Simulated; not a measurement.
Runs of the program on Ni. Symmetry: Fm-3m, No. 225, cubic system. Conventional cell: a = 3.475 Å, b = 3.475 Å, c = 3.475 Å, α = 90.00°, β = 90.00°, γ = 90.00°. Ni (site symmetry m-3m) is surrounded by 12 Ni at 2.46 Å.

```tsv
task	level	cell	cutoff (eV)	pressure (GPa)	moment (μB)	relaxed volume (Å³/atom)
relaxation of cell and atoms	PBEsol	relaxed	-	0.0	0.63	10.38
band structure	r2SCAN	as given	320	0.2	(b)	-
relaxation of cell and atoms	LDA	relaxed	-	0.0	0.62	10.03
relaxation of cell and atoms	PBEsol	relaxed to 20 GPa	-	20.0	0.62	-
relaxation of cell and atoms	PBEsol	relaxed to 30 GPa	-	30.0	0.62	-
relaxation of cell and atoms	PBEsol	relaxed to 10 GPa	-	10.0	0.63	-
band structure	PBEsol	as given	320	(a)	0.63	-
relaxation of cell and atoms	PBEsol	relaxed to 5 GPa	-	5.0	0.63	-
```

Alike in all rows: potentials or basis all-electron LAPW, scalar-relativistic; spin collinear, ferromagnetic start; k mesh 13 × 13 × 13; smearing fermi-dirac 0.05 eV; basis error allowed 0.001 eV/atom.

Q: Fill in the values left out.

A: (a) -2.4; (b) 0.71.

Runs at the PBE level aren't shown here.

Cost: 8 timed runs behind this needed 7.3 to 24 s of wall time each (median 19 s), on 2 threads of Intel Xeon 6975P-C (Granite Rapids) or Intel Xeon Platinum 8488C (Sapphire Rapids). The hosts were shared with other jobs. The program was a development build.
